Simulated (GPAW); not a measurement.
# SnPt (P1) in GPAW: single point with PBE

Aim: the single point of SnPt with PBE.

Everything below comes from runs of GPAW 26.7.0. Logs are shortened: lines on timing, memory, paths and dates and some standing lists are left out, and cuts for length are marked. The log counts tension as positive stress, the text compression.

## 1. The cell of the first run

The typed cell holds 4 atoms: a = 4.101 Å, b = 4.101 Å, c = 5.441 Å, α = 90.00°, β = 90.00°, γ = 120.00°.

## 2. Single point, PBE (atoms moved at random, drawn with an rms of 0.05 Å)

Input file run.py:

```python
from ase import Atoms
from ase.dft.bandgap import bandgap
from ase.io import write
from ase.units import GPa
from ase.parallel import parprint
from gpaw import GPAW, PW

atoms = Atoms(['Pt', 'Pt', 'Sn', 'Sn'],
              cell=[[4.1014, 0.0, 0.0],
                    [-2.0507, 3.5519165911, 0.0],
                    [0.0, 0.0, 5.4405]],
              scaled_positions=[[-0.003976, 0.005026, 0.508913],
                                [0.000177, 0.000344, -0.001176],
                                [0.646489, 0.322681, 0.761662],
                                [0.331971, 0.675044, 0.252907]],
              pbc=True)

calc = GPAW(mode=PW(600),
            xc='PBE',
            kpts={'size': (8, 8, 5), 'gamma': True},
            occupations={'name': 'fermi-dirac', 'width': 0.05},
            nbands=49,
            convergence={'density': 1e-05, 'energy': 1e-05},
            maxiter=150,
            txt='gpaw.txt')
atoms.calc = calc
energy = atoms.get_potential_energy()
forces = atoms.get_forces()
stress = atoms.get_stress()
calc.write('gs.gpw')
write('result.traj', atoms)
parprint(f'Energy: {energy:.6f} eV')
parprint('Forces (eV/A):')
parprint(forces.round(4))
parprint('Stress (GPa):', (stress / GPa).round(3))
parprint('Fermi level:', round(calc.get_fermi_level(), 4), 'eV')
parprint(f'Gap: {bandgap(calc)[0]:.4f} eV, direct: {bandgap(calc, direct=True)[0]:.4f} eV')
```

Potentials or basis: GPAW PAW data sets (gpaw-data 1.2.1), pw.

Command:

```
OMP_NUM_THREADS=1 mpirun -n 4 gpaw python run.py
```

gpaw.txt:

```text
__  _  _
 | _ |_)|_||  |
 |__||  | ||/\| - 26.7.0

Input parameters:
  mode=PW(ecut=600.0),
  convergence={'density': 1e-05, 'energy': 1e-05},
  kpts=MonkhorstPack(size=(8, 8, 5), gamma=True),
  maxiter=150,
  nbands=49,
  occupations=Occupations(name='fermi-dirac', width=0.05),
  xc=XC(name='PBE')

Diagonalizing LCAO Hamiltonian
Converting LCAO to pw mode

             Sn

       PtSn

       Pt

Atoms  # Å, Bohr magnetons
|   | symbol |         x |        y |         z |    initial magnetic moments |
|---|--------|-----------|----------|-----------|-----------------------------|
| 0 |     Pt | -0.026614 | 0.017852 |  2.768741 | ( 0.0000,  0.0000,  0.0000) |
| 1 |     Pt |  0.000021 | 0.001222 | -0.006398 | ( 0.0000,  0.0000,  0.0000) |
| 2 |     Sn |  1.989788 | 1.146136 |  4.143822 | ( 0.0000,  0.0000,  0.0000) |
| 3 |     Sn | -0.022767 | 2.397700 |  1.375941 | ( 0.0000,  0.0000,  0.0000) |

Unit cell  # Å
| periodic |         x |        y |        z |  lengths |     angles |
|----------|-----------|----------|----------|----------|------------|
|      yes |  4.101400 | 0.000000 | 0.000000 | 4.101400 |  90.000000 |
|      yes | -2.050700 | 3.551917 | 0.000000 | 4.101400 |  90.000000 |
|      yes |  0.000000 | 0.000000 | 5.440500 | 5.440500 | 120.000000 |

Number of symmetries: 1
Symmetry operations  # r_c * U_cc + t_c -> r_c
|   | kind |            matrix            |
|---|------|------------------------------|
| 0 |  E   |  1, 0, 0,  0, 1, 0,  0, 0, 1 |

BZ-sampling:
  Number of BZ points: 320
  Number of IBZ points: 162

  Monkhorst-Pack size: [8, 8, 5]
  Monkhorst-Pack shift: [0.0625, 0.0625, 0.0]

K-points  # in reciprocal-cell coordinates
|     |                                coordinates |     weight |
|-----|--------------------------------------------|------------|
|   0 | (  0.00000000,   0.00000000,   0.00000000) | 0.00312500 |
|   1 | (  0.00000000,   0.00000000,   0.20000000) | 0.00625000 |
|   2 | (  0.00000000,   0.00000000,   0.40000000) | 0.00625000 |
|   3 | (  0.00000000,   0.12500000,  -0.40000000) | 0.00625000 |
|   4 | (  0.00000000,   0.12500000,  -0.20000000) | 0.00625000 |
|   5 | (  0.00000000,   0.12500000,   0.00000000) | 0.00625000 |
|   6 | (  0.00000000,   0.12500000,   0.20000000) | 0.00625000 |
|   7 | (  0.00000000,   0.12500000,   0.40000000) | 0.00625000 |
|   8 | (  0.00000000,   0.25000000,  -0.40000000) | 0.00625000 |
|   9 | (  0.00000000,   0.25000000,  -0.20000000) | 0.00625000 |
| ... |                                            |            |
| 161 | (  0.50000000,   0.50000000,   0.40000000) | 0.00625000 |

Plane wave coefficients: 2666
Cutoff: 600.0 eV

Spin-components: 1 (collinear spins)
Bands:           49
Projectors:      24
Spin-degeneracy: 2
Datatype:        complex128

Parallelization:
  kpt:    4
  domain: 1
  band:   1

Density:
  Valence electrons: 60.0
  Components: 1
  Grid points: [24 24 32]
  Charge: 0.0  # |e|

Potential:
  Grid points: [24 24 32]

species:
  Pt:
    name:    Platinum
    Z:       78.0
    valence: 16
    core:    62
    charge:  0.0  # [|e|]
    compensation charges:
      type: gauss
      rc: 0.41  # [Å]
      lmax: 2
    cutoffs:
      filter: 2.26  # [Å]
      core: 2.26  # [Å]
    projectors
    | kind |    occ | energy [eV] | rcut [Å] |
    |------|--------|-------------|----------|
    |   6s |  1.000 |      -5.628 |    1.307 |
    |   5p |  6.000 |     -56.051 |    1.371 |
    |   6p |  0.000 |      -0.845 |    1.371 |
    |   5d |  9.000 |      -6.153 |    1.307 |
    |    s |        |      21.583 |    1.307 |
    |    d |        |      21.058 |    1.307 |

    Using partial waves for Pt as LCAO basis

  Sn:
    name:    Tin
    Z:       50.0
    valence: 14
    core:    36
    charge:  0.0  # [|e|]
    compensation charges:
      type: gauss
      rc: 0.38  # [Å]
      lmax: 2
    cutoffs:
      filter: 2.23  # [Å]
      core: 2.35  # [Å]
    projectors
    | kind |    occ | energy [eV] | rcut [Å] |
    |------|--------|-------------|----------|
    |   5s |  2.000 |     -10.538 |    1.201 |
    |   5p |  2.000 |      -3.696 |    1.270 |
    |   4d | 10.000 |     -25.845 |    1.185 |
    |    s |        |      16.674 |    1.201 |
    |    p |        |      23.515 |    1.270 |
    |    d |        |       1.367 |    1.185 |

    Using partial waves for Sn as LCAO basis

Reference energy: -1336772.112149  # eV

eigensolver:
  PPCG
  Converge bands: occupied
  niter=2

density mixing:
  MSR1-Mixer
  Pratt-step length: 0.05
  Maximum mixing coefficient: 0.75
  Old densities: 10
  SVD Regularization: 0.005
  Good broyden scale: 1.0
  Trust region scale: 1.0
  Backstep threshold: 4.0
  History deletion threshold: 6.0
  Fourier metric: weight=20.0, sigma=0.015

occupation numbers:
  Fermi-Dirac:
    width: 0.0500  # eV

poisson solver:
  ecut: 4800.0  # eV

xc functional:
  name: PBE with 2 nearest neighbor stencil

convergence criteria:
[... 6 lines left out ...]
|iter     | |      energy | eigst |  dens |
|---------|-|-------------|-------|-------|
|iter:   1| |  -23.758998 | +0.48 |       |
|iter:   2| |  -23.767180 | -1.61 | -1.33 |
|iter:   3| |  -23.805816 | -1.37 | -1.34 |
|iter:   4| |  -23.146483 | -2.02 | -1.49 |
|iter:   5| |  -23.150843 | -3.16 | -2.27 |
|iter:   6| |  -23.138594 | -3.66 | -2.31 |
|iter:   7| |  -23.139724 | -3.92 | -2.73 |
|iter:   8| |  -23.139851 | -5.35 | -3.46 |
|iter:   9| |  -23.139871c| -5.89 | -3.93 |
|iter:  10| |  -23.139871c| -7.29 | -4.66 |
|iter:  11| |  -23.139871c| -7.49c| -4.94 |
|iter:  12| |  -23.139871c| -7.97c| -5.45c|

Converged in 12 steps
Energy contributions relative to reference atoms: (reference = -1336772.112149)

Energy contributions:
  Kinetic:          13.060344
  Coulomb:         -13.464191
  Zero:             -1.142100
  External:          0.000000
  Xc:              -21.589778
  Entropy:          -0.008292
  Spinorbit:         0.000000
  ----------------------------
  Free energy:     -23.144017
  Extrapolated:    -23.139871

dipole moment: (13.443910, -24.083333, 18.748218)  # |e|*Ang

Fermi level: 9.768
Eigenvalues  # (at kpt = [0.000, 0.000, 0.000])
| band index |      eig [eV] | occ [0-2] |
|------------|---------------|-----------|
|          0 |       -43.546 |     2.000 |
|        ... |               |           |
|         20 |         4.301 |     2.000 |
|         21 |         4.408 |     2.000 |
|         22 |         5.484 |     2.000 |
|         23 |         5.532 |     2.000 |
|         24 |         6.464 |     2.000 |
|         25 |         6.474 |     2.000 |
|         26 |         7.730 |     2.000 |
|         27 |         7.780 |     2.000 |
|         28 |        10.932 |     0.000 |
|         29 |        11.418 |     0.000 |
|         30 |        11.704 |     0.000 |
|         31 |        13.564 |     0.000 |
|         32 |        14.594 |     0.000 |
|         33 |        14.951 |     0.000 |
|         34 |        15.156 |     0.000 |
|         35 |        15.757 |     0.000 |
|        ... |               |           |
|         48 |        24.914 |     0.000 |

No gap
No difference between direct/indirect transitions

Forces  # eV/Ang
|        x |        y |        z |
|----------|----------|----------|
| -0.18379 | -0.13708 | -0.72287 |  # Pt   0
| -0.38594 | -0.12632 |  0.89990 |  # Pt   1
|  0.52905 |  0.48655 | -0.35792 |  # Sn   2
|  0.04070 | -0.22317 |  0.18107 |  # Sn   3

Stress tensor  # eV/Ang^3
|         x |         y |         z |
|-----------|-----------|-----------|
| -0.055416 | -0.005950 |  0.000826 |
| -0.005950 | -0.037613 |  0.001202 |
|  0.000826 |  0.001202 | -0.048542 |

# Writing to gs.gpw (mode='')
```

It took 1.7 min on 4 MPI ranks of Arm Neoverse V2, shared host; peak memory 0.29 GiB.

Results:

```
Free energy            : -23.1440 eV
Pressure               : 7.6 GPa
Largest force          : 0.987 eV/Å
Band gap on the k mesh : none (metal or under the smearing width)
```

Forces in eV/Å, atoms in the order of the input:
```
Pt  -0.184 -0.137 -0.723
Pt  -0.386 -0.126  0.900
Sn   0.529  0.487 -0.358
Sn   0.041 -0.223  0.181
```

Stress tensor (GPa, compression positive):
```
 8.88  0.95 -0.13
 0.95  6.03 -0.19
-0.13 -0.19  7.78
```
